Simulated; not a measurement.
Wires are cut from relaxed bulk BePd (Pm-3m, 11.32 Å³/atom, gap on the mesh 0.00 eV); atoms and period are relaxed, and energies count from that bulk.

Theory: DFT PBE, scalar-relativistic, plane waves, PAW.

Cutoff 420 eV, Gaussian smearing of 0.05 eV, energies at zero smearing, symmetry of each start kept, no spin polarisation.

| start | atoms | k mesh | excess energy (eV per host atom) | line energy (eV/Å) | period (Å) | gap on the mesh (eV) | highest filled level or Fermi level under vacuum (eV) |
| --- | --- | --- | --- | --- | --- | --- | --- |
| [001] wire, 8 host atoms a period | 8 | 1×1×12 | 0.828 | 2.428 | 2.727 | 0 | 4.69 |
| [001] wire, 12 host atoms a period | 12 | 1×1×12 | 0.665 | 2.917 | 2.737 | 0 | - |

Each run keeps its start's symmetry and one magnetic start, so lower states can exist.

Cost: 2 runs of about 8.5 core-minutes in all, on Intel Xeon Platinum 8259CL (Skylake/Cascade Lake) (shared hosts).